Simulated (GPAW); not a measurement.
# TaRh3 (Pm-3m) in GPAW: further runs

The runs below take TaRh3 through relaxation of cell and atoms, with PBEsol.

Everything below comes from runs of GPAW 26.7.0. Logs are shortened: lines on timing, memory, paths and dates and some standing lists are left out, and cuts for length are marked. The log counts tension as positive stress, the text compression.

**1. The structure**

It takes space group Pm-3m (No. 221, cubic). The conventional cell has a = 3.860 Å, b = 3.860 Å, c = 3.860 Å, α = 90.00°, β = 90.00°, γ = 90.00°. Ta (site symmetry m-3m) has 12 Rh at 2.73 Å as nearest neighbours. Around Rh (site symmetry 4/mmm) lie 4 Ta at 2.73 Å and 8 Rh at 2.73 Å.

**2. Relaxation of cell and atoms, PBEsol, target pressure 20 GPa, at which the enthalpy is minimised**

File run.py:

```python
from ase import Atoms
from ase.filters import FrechetCellFilter
from ase.io import write
from ase.optimize import BFGS
from ase.units import GPa
from gpaw import GPAW, PW, setup_paths

setup_paths.insert(0, '.')

atoms = Atoms(['Ta', 'Rh', 'Rh', 'Rh'],
              cell=[[3.86, 0.0, 0.0],
                    [0.0, 3.86, 0.0],
                    [0.0, 0.0, 3.86]],
              scaled_positions=[[0.0, 0.0, 0.0],
                                [0.5, 0.5, 0.0],
                                [0.5, 0.0, 0.5],
                                [0.0, 0.5, 0.5]],
              pbc=True)

calc = GPAW(mode=PW(600),
            xc='PBEsol',
            kpts={'size': (6, 6, 6), 'gamma': True},
            occupations={'name': 'fermi-dirac', 'width': 0.05},
            nbands=51,
            convergence={'density': 1e-05, 'forces': 0.0001},
            maxiter=150,
            txt='gpaw.txt')
atoms.calc = calc
opt = BFGS(FrechetCellFilter(atoms, scalar_pressure=20 * GPa), trajectory='relax.traj', logfile='-')
done = opt.run(fmax=0.02, steps=60)
calc.write('gs.gpw')
write('result.traj', atoms)
print('Converged:', done)
print('Cell:', atoms.cell.cellpar().round(4))
print('Volume:', round(atoms.get_volume(), 4))
print(atoms.get_scaled_positions().round(5))
```

Potentials or basis: PAW data sets generated in the run's folder for this functional, pw.

On the command line:

```bash
gpaw-setup -f PBEsol Rh Ta
OMP_NUM_THREADS=1 python run.py
```

gpaw.txt:

```text
__  _  _
 | _ |_)|_||  |
 |__||  | ||/\| - 26.7.0

Input parameters:
  mode=PW(ecut=600.0),
  convergence={'density': 1e-05, 'forces': 0.0001},
  kpts=MonkhorstPack(size=(6, 6, 6), gamma=True),
  maxiter=150,
  nbands=51,
  occupations=Occupations(name='fermi-dirac', width=0.05),
  xc=XC(name='PBEsol')

Diagonalizing LCAO Hamiltonian
Converting LCAO to pw mode
   .--------.
  /|        |
 * |        |
 | |        |
 |Rh        |
 | .-Rh-----.
 |/   Rh   /
 Ta-------*

Atoms  # Å, Bohr magnetons
|   | symbol |        x |        y |        z |    initial magnetic moments |
|---|--------|----------|----------|----------|-----------------------------|
| 0 |     Ta | 0.000000 | 0.000000 | 0.000000 | ( 0.0000,  0.0000,  0.0000) |
| 1 |     Rh | 1.930000 | 1.930000 | 0.000000 | ( 0.0000,  0.0000,  0.0000) |
| 2 |     Rh | 1.930000 | 0.000000 | 1.930000 | ( 0.0000,  0.0000,  0.0000) |
| 3 |     Rh | 0.000000 | 1.930000 | 1.930000 | ( 0.0000,  0.0000,  0.0000) |

Unit cell  # Å
| periodic |        x |        y |        z |  lengths |    angles |
|----------|----------|----------|----------|----------|-----------|
|      yes | 3.860000 | 0.000000 | 0.000000 | 3.860000 | 90.000000 |
|      yes | 0.000000 | 3.860000 | 0.000000 | 3.860000 | 90.000000 |
|      yes | 0.000000 | 0.000000 | 3.860000 | 3.860000 | 90.000000 |

Number of symmetries: 48
Symmetry operations  # r_c * U_cc + t_c -> r_c
|    | kind |            matrix            |
|----|------|------------------------------|
|  0 |  E   |  1, 0, 0,  0, 1, 0,  0, 0, 1 |
|  1 |  σ   |  1, 0, 0,  0, 1, 0,  0, 0,-1 |
|  2 |  σ   |  1, 0, 0,  0, 0, 1,  0, 1, 0 |
|  3 |  C4  |  1, 0, 0,  0, 0, 1,  0,-1, 0 |
|  4 |  C4  |  1, 0, 0,  0, 0,-1,  0, 1, 0 |
|  5 |  σ   |  1, 0, 0,  0, 0,-1,  0,-1, 0 |
|  6 |  σ   |  1, 0, 0,  0,-1, 0,  0, 0, 1 |
|  7 |  C2  |  1, 0, 0,  0,-1, 0,  0, 0,-1 |
|  8 |  σ   |  0, 1, 0,  1, 0, 0,  0, 0, 1 |
[... 174 lines left out ...]
SCF iterations
|iter     | |      energy | eigst |  dens |force |
|---------|-|-------------|-------|-------|------|
|iter:   1| |  -39.885341 | +0.36 |       |      |
|iter:   2| |  -39.469515 | -1.72 | -1.11 |      |
|iter:   3| |  -37.942160 | -1.07 | -1.13 |      |
|iter:   4| |  -37.848951 | -2.09 | -1.60 |      |
|iter:   5| |  -37.552311 | -2.53 | -1.60 |      |
|iter:   6| |  -37.551931 | -3.07 | -2.29 |      |
|iter:   7| |  -37.552896c| -3.87 | -2.75 |      |
|iter:   8| |  -37.553019c| -4.88 | -3.70 |      |
|iter:   9| |  -37.553035c| -5.39 | -3.98 |      |
|iter:  10| |  -37.553033c| -6.12 | -4.44 |      |
|iter:  11| |  -37.553033c| -6.91 | -5.48c|      |
|iter:  12| |  -37.553033c| -7.62c| -5.79c|      |
|iter:  13| |  -37.553033c| -7.85c| -6.01c|-22.07c|

Converged in 13 steps
Energy contributions relative to reference atoms: (reference = -814255.124647)
[... 40 lines left out ...]
No gap
No difference between direct/indirect transitions

Stress tensor  # eV/Ang^3
|        x |        y |        z |
|----------|----------|----------|
| 0.007777 | 0.000000 | 0.000000 |
| 0.000000 | 0.007777 | 0.000000 |
| 0.000000 | 0.000000 | 0.007777 |

Forces  # eV/Ang
|        x |        y |        z |
|----------|----------|----------|
| -0.00000 | -0.00000 | -0.00000 |  # Ta   0
| -0.00000 | -0.00000 |  0.00000 |  # Rh   1
| -0.00000 | -0.00000 |  0.00000 |  # Rh   2
| -0.00000 |  0.00000 |  0.00000 |  # Rh   3

Interpolating wave functions to new cell

         Rh
            Rh
              Rh
       Ta

Atoms  # Å, Bohr magnetons
|   | symbol |         x |         y |         z |    initial magnetic moments |
|---|--------|-----------|-----------|-----------|-----------------------------|
| 0 |     Ta | -0.000000 | -0.000000 | -0.000000 | ( 0.0000,  0.0000,  0.0000) |
| 1 |     Rh |  1.916902 |  1.916902 |  0.000000 | ( 0.0000,  0.0000,  0.0000) |
| 2 |     Rh |  1.916902 | -0.000000 |  1.916902 | ( 0.0000,  0.0000,  0.0000) |
| 3 |     Rh | -0.000000 |  1.916902 |  1.916902 | ( 0.0000,  0.0000,  0.0000) |

Unit cell  # Å
| periodic |         x |         y |        z |  lengths |    angles |
|----------|-----------|-----------|----------|----------|-----------|
|      yes |  3.833805 | -0.000000 | 0.000000 | 3.833805 | 90.000000 |
|      yes | -0.000000 |  3.833805 | 0.000000 | 3.833805 | 90.000000 |
|      yes |  0.000000 |  0.000000 | 3.833805 | 3.833805 | 90.000000 |

Number of symmetries: 48
Symmetry operations  # r_c * U_cc + t_c -> r_c
|    | kind |            matrix            |
|----|------|------------------------------|
|  0 |  E   |  1, 0, 0,  0, 1, 0,  0, 0, 1 |
|  1 |  σ   |  1, 0, 0,  0, 1, 0,  0, 0,-1 |
|  2 |  σ   |  1, 0, 0,  0, 0, 1,  0, 1, 0 |
|  3 |  C4  |  1, 0, 0,  0, 0, 1,  0,-1, 0 |
|  4 |  C4  |  1, 0, 0,  0, 0,-1,  0, 1, 0 |
|  5 |  σ   |  1, 0, 0,  0, 0,-1,  0,-1, 0 |
|  6 |  σ   |  1, 0, 0,  0,-1, 0,  0, 0, 1 |
|  7 |  C2  |  1, 0, 0,  0,-1, 0,  0, 0,-1 |
|  8 |  σ   |  0, 1, 0,  1, 0, 0,  0, 0, 1 |
[... 234 lines left out ...]
Stress tensor  # eV/Ang^3
|         x |         y |         z |
|-----------|-----------|-----------|
| -0.030183 |  0.000000 |  0.000000 |
|  0.000000 | -0.030183 |  0.000000 |
|  0.000000 |  0.000000 | -0.030183 |

Forces  # eV/Ang
|       x |       y |       z |
|---------|---------|---------|
| 0.00000 | 0.00000 | 0.00000 |  # Ta   0
| 0.00000 | 0.00000 | 0.00000 |  # Rh   1
| 0.00000 | 0.00000 | 0.00000 |  # Rh   2
| 0.00000 | 0.00000 | 0.00000 |  # Rh   3

Interpolating wave functions to new cell

        Rh
            Rh
             Rh
       Ta

Atoms  # Å, Bohr magnetons
|   | symbol |         x |         y |        z |    initial magnetic moments |
|---|--------|-----------|-----------|----------|-----------------------------|
| 0 |     Ta | -0.000000 | -0.000000 | 0.000000 | ( 0.0000,  0.0000,  0.0000) |
| 1 |     Rh |  1.886784 |  1.886784 | 0.000000 | ( 0.0000,  0.0000,  0.0000) |
| 2 |     Rh |  1.886784 | -0.000000 | 1.886784 | ( 0.0000,  0.0000,  0.0000) |
| 3 |     Rh | -0.000000 |  1.886784 | 1.886784 | ( 0.0000,  0.0000,  0.0000) |

Unit cell  # Å
| periodic |         x |         y |        z |  lengths |    angles |
|----------|-----------|-----------|----------|----------|-----------|
|      yes |  3.773568 | -0.000000 | 0.000000 | 3.773568 | 90.000000 |
|      yes | -0.000000 |  3.773568 | 0.000000 | 3.773568 | 90.000000 |
|      yes |  0.000000 | -0.000000 | 3.773568 | 3.773568 | 90.000000 |

Number of symmetries: 48
Symmetry operations  # r_c * U_cc + t_c -> r_c
|    | kind |            matrix            |
|----|------|------------------------------|
|  0 |  E   |  1, 0, 0,  0, 1, 0,  0, 0, 1 |
|  1 |  σ   |  1, 0, 0,  0, 1, 0,  0, 0,-1 |
|  2 |  σ   |  1, 0, 0,  0, 0, 1,  0, 1, 0 |
|  3 |  C4  |  1, 0, 0,  0, 0, 1,  0,-1, 0 |
|  4 |  C4  |  1, 0, 0,  0, 0,-1,  0, 1, 0 |
|  5 |  σ   |  1, 0, 0,  0, 0,-1,  0,-1, 0 |
|  6 |  σ   |  1, 0, 0,  0,-1, 0,  0, 0, 1 |
|  7 |  C2  |  1, 0, 0,  0,-1, 0,  0, 0,-1 |
|  8 |  σ   |  0, 1, 0,  1, 0, 0,  0, 0, 1 |
[... 174 lines left out ...]
SCF iterations
|iter     | |      energy | eigst |  dens |force |
|---------|-|-------------|-------|-------|------|
|iter:   1| |  -37.596875 | -0.82 |       |      |
|iter:   2| |  -37.509167 | -3.08 | -1.53 |      |
|iter:   3| |  -37.341288 | -2.81 | -1.62 |      |
|iter:   4| |  -37.325283 | -3.23 | -2.07 |      |
|iter:   5| |  -37.328799c| -4.05 | -2.56 |      |
|iter:   6| |  -37.332033c| -3.77 | -2.81 |      |
|iter:   7| |  -37.332028c| -5.13 | -3.47 |      |
|iter:   8| |  -37.332029c| -5.73 | -3.99 |      |
|iter:   9| |  -37.332028c| -6.47 | -4.48 |      |
|iter:  10| |  -37.332027c| -7.20 | -5.13c|      |
|iter:  11| |  -37.332027c| -7.69c| -5.73c|      |
|iter:  12| |  -37.332027c| -8.02c| -6.37c|-23.08c|

Converged in 12 steps
Energy contributions relative to reference atoms: (reference = -814255.124647)
[... 43 lines left out ...]
Stress tensor  # eV/Ang^3
|         x |         y |         z |
|-----------|-----------|-----------|
| -0.133806 | -0.000000 |  0.000000 |
| -0.000000 | -0.133806 |  0.000000 |
|  0.000000 |  0.000000 | -0.133806 |

Forces  # eV/Ang
|        x |        y |       z |
|----------|----------|---------|
| -0.00000 | -0.00000 | 0.00000 |  # Ta   0
|  0.00000 |  0.00000 | 0.00000 |  # Rh   1
|  0.00000 |  0.00000 | 0.00000 |  # Rh   2
|  0.00000 |  0.00000 | 0.00000 |  # Rh   3

Interpolating wave functions to new cell

        Rh
            Rh
             Rh
       Ta

Atoms  # Å, Bohr magnetons
|   | symbol |         x |         y |        z |    initial magnetic moments |
|---|--------|-----------|-----------|----------|-----------------------------|
| 0 |     Ta | -0.000000 | -0.000000 | 0.000000 | ( 0.0000,  0.0000,  0.0000) |
| 1 |     Rh |  1.889264 |  1.889264 | 0.000000 | ( 0.0000,  0.0000,  0.0000) |
| 2 |     Rh |  1.889264 |  0.000000 | 1.889264 | ( 0.0000,  0.0000,  0.0000) |
| 3 |     Rh | -0.000000 |  1.889264 | 1.889264 | ( 0.0000,  0.0000,  0.0000) |

Unit cell  # Å
| periodic |         x |         y |         z |  lengths |    angles |
|----------|-----------|-----------|-----------|----------|-----------|
|      yes |  3.778528 |  0.000000 | -0.000000 | 3.778528 | 90.000000 |
|      yes | -0.000000 |  3.778528 |  0.000000 | 3.778528 | 90.000000 |
|      yes |  0.000000 | -0.000000 |  3.778528 | 3.778528 | 90.000000 |

Number of symmetries: 48
Symmetry operations  # r_c * U_cc + t_c -> r_c
|    | kind |            matrix            |
|----|------|------------------------------|
|  0 |  E   |  1, 0, 0,  0, 1, 0,  0, 0, 1 |
|  1 |  σ   |  1, 0, 0,  0, 1, 0,  0, 0,-1 |
|  2 |  σ   |  1, 0, 0,  0, 0, 1,  0, 1, 0 |
|  3 |  C4  |  1, 0, 0,  0, 0, 1,  0,-1, 0 |
|  4 |  C4  |  1, 0, 0,  0, 0,-1,  0, 1, 0 |
|  5 |  σ   |  1, 0, 0,  0, 0,-1,  0,-1, 0 |
|  6 |  σ   |  1, 0, 0,  0,-1, 0,  0, 0, 1 |
|  7 |  C2  |  1, 0, 0,  0,-1, 0,  0, 0,-1 |
|  8 |  σ   |  0, 1, 0,  1, 0, 0,  0, 0, 1 |
[... 232 lines left out ...]
Stress tensor  # eV/Ang^3
|         x |         y |         z |
|-----------|-----------|-----------|
| -0.124338 |  0.000000 |  0.000000 |
|  0.000000 | -0.124338 |  0.000000 |
|  0.000000 |  0.000000 | -0.124338 |

Forces  # eV/Ang
|        x |        y |       z |
|----------|----------|---------|
| -0.00000 |  0.00000 | 0.00000 |  # Ta   0
|  0.00000 |  0.00000 | 0.00000 |  # Rh   1
| -0.00000 | -0.00000 | 0.00000 |  # Rh   2
| -0.00000 |  0.00000 | 0.00000 |  # Rh   3

# Writing to gs.gpw (mode='')
```

Run time: 2.4 min. Hardware: 1 thread of Arm Neoverse V2, shared host; peak memory 0.25 GiB.

What came out:

```yaml
Free_energy: -37.3688 eV
Relaxed_volume: 13.49 Å³/atom
Relaxed_cell: a = 3.779 Å, b = 3.779 Å, c = 3.779 Å, α = 90.00°, β = 90.00°, γ = 90.00°
Space_group_after_relaxing_to_0.05_Å: Pm-3m (No. 221)
Energy_change_on_relaxing_the_enthalpy_is_what_falls: +48.4 meV/atom
Ionic_steps: 4
Pressure_after_relaxing: 19.9 GPa
Band_gap_on_the_k_mesh: none (metal or under the smearing width)
```

Step by step:
```csv
step,energy change (eV),largest force (eV/Å),pressure (GPa),volume (Å³)
1,0.0000,0.0000,-1.25,57.51
2,0.0126,0.0000,4.84,56.35
3,0.2210,0.0000,21.44,53.73
4,0.1936,0.0000,19.92,53.95
```

Final structure:
```
CELL_PARAMETERS angstrom
3.77853 0.00000 0.00000
0.00000 3.77853 0.00000
0.00000 0.00000 3.77853
ATOMIC_POSITIONS crystal
Ta 0.00000 0.00000 0.00000
Rh 0.50000 0.50000 0.00000
Rh 0.50000 0.00000 0.50000
Rh 0.00000 0.50000 0.50000
```

Caveat: the real-space grid changes only in steps as the cell moves. The run has no spin-orbit coupling, so splittings on Ta are missing.

**3. Relaxation of cell and atoms, PBEsol, target pressure 30 GPa, at which the enthalpy is minimised**

run.py, as its differences from that of step 2:

```diff
@@ -28,3 +28,3 @@
 atoms.calc = calc
-opt = BFGS(FrechetCellFilter(atoms, scalar_pressure=20 * GPa), trajectory='relax.traj', logfile='-')
+opt = BFGS(FrechetCellFilter(atoms, scalar_pressure=30 * GPa), trajectory='relax.traj', logfile='-')
 done = opt.run(fmax=0.02, steps=60)
```

Potentials or basis: PAW data sets generated in the run's folder for this functional, pw.

On the command line:

```bash
gpaw-setup -f PBEsol Rh Ta
OMP_NUM_THREADS=1 python run.py
```

It took 2.5 min on 1 thread of Arm Neoverse V2, shared host; peak memory 0.24 GiB.

Results (log left out):

```yaml
Free_energy: -37.1669 eV
Relaxed_volume: 13.16 Å³/atom
Relaxed_cell: a = 3.748 Å, b = 3.748 Å, c = 3.748 Å, α = 90.00°, β = 90.00°, γ = 90.00°
Space_group_after_relaxing_to_0.05_Å: Pm-3m (No. 221)
Energy_change_on_relaxing_the_enthalpy_is_what_falls: +98.8 meV/atom
Ionic_steps: 4
Pressure_after_relaxing: 29.8 GPa
Band_gap_on_the_k_mesh: none (metal or under the smearing width)
```

The path:
```
step  energy change (eV)  largest force (eV/Å)  pressure (GPa)  volume (Å³)
   1              0.0000                0.0000           -1.25        57.51
   2              0.0340                0.0000            7.91        55.81
   3              0.4693                0.0000           32.91        52.26
   4              0.3953                0.0000           29.80        52.64
```

Final structure:
```
Ta Rh
1.0
     3.74781    0.00000    0.00000
     0.00000    3.74781    0.00000
     0.00000    0.00000    3.74781
Ta Rh
1 3
Direct
  0.00000 0.00000 0.00000
  0.50000 0.50000 0.00000
  0.50000 0.00000 0.50000
  0.00000 0.50000 0.50000
```

Levels at points of the mesh, in eV from the Fermi level:
| k point | band 26 | band 27 | band 28 | band 29 | band 30 | band 31 | band 32 | band 33 |
| --- | --- | --- | --- | --- | --- | --- | --- | --- |
| (0.00, 0.00, 0.00) | 0.53 | 1.16 | 1.16 | 1.16 | 3.52 | 3.52 | 3.60 | 3.60 |
| (0.50, 0.00, 0.00) | -1.60 | -1.60 | -1.50 | -0.21 | 0.75 | 0.75 | 1.17 | 1.69 |
| (0.50, 0.50, 0.00) | -2.23 | -2.00 | -2.00 | -1.37 | -1.14 | 1.47 | 1.47 | 1.72 |
| (0.50, 0.50, 0.50) | 0.64 | 0.65 | 0.65 | 0.65 | 0.97 | 0.97 | 0.97 | 3.16 |

Caveat: the real-space grid changes only in steps as the cell moves. The run has no spin-orbit coupling, so splittings on Ta are missing.
